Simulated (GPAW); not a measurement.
A run of GPAW 26.7.0:

File run.py:

```python
from ase import Atoms
from ase.filters import FrechetCellFilter
from ase.io import write
from ase.optimize import BFGS
from ase.units import GPa
from gpaw import GPAW, PW, setup_paths

setup_paths.insert(0, '.')

atoms = Atoms(['Se', 'Ti', 'S'],
              cell=[[3.4882679803, 0.0, 0.0],
                    [-1.7441339901, 3.0209286861, 0.0],
                    [0.0, 0.0, 6.18189375]],
              scaled_positions=[[0.6666666667, 0.3333333333, 0.24321068],
                                [0.3333333333, 0.6666666667, 0.9859768],
                                [0.0, 0.0, 0.77081351]],
              pbc=True)

calc = GPAW(mode=PW(600),
            xc='PBEsol',
            kpts={'size': (6, 6, 3), 'gamma': True},
            occupations={'name': 'fermi-dirac', 'width': 0.05},
            nbands=24,
            convergence={'density': 1e-05, 'forces': 0.0001},
            maxiter=150,
            txt='gpaw.txt')
atoms.calc = calc
opt = BFGS(FrechetCellFilter(atoms, scalar_pressure=10 * GPa), trajectory='relax.traj', logfile='-')
done = opt.run(fmax=0.02, steps=60)
calc.write('gs.gpw')
write('result.traj', atoms)
print('Converged:', done)
print('Cell:', atoms.cell.cellpar().round(4))
print('Volume:', round(atoms.get_volume(), 4))
print(atoms.get_scaled_positions().round(5))
```

Potentials or basis: PAW data sets generated in the run's folder for this functional, pw.

Command:

```console
$ gpaw-setup -f PBEsol S Se Ti
$ OMP_NUM_THREADS=1 python run.py
```

Hardware: 1 thread of Arm Neoverse V2, with other jobs on the host.

Estimate the wall time of this run.

It took 2.7 min on 1 thread of Arm Neoverse V2 (shared host), peak memory 0.28 GiB. Counts: scf iterations 162, plane waves 2194, bands 24, k points 17, ion steps 13.
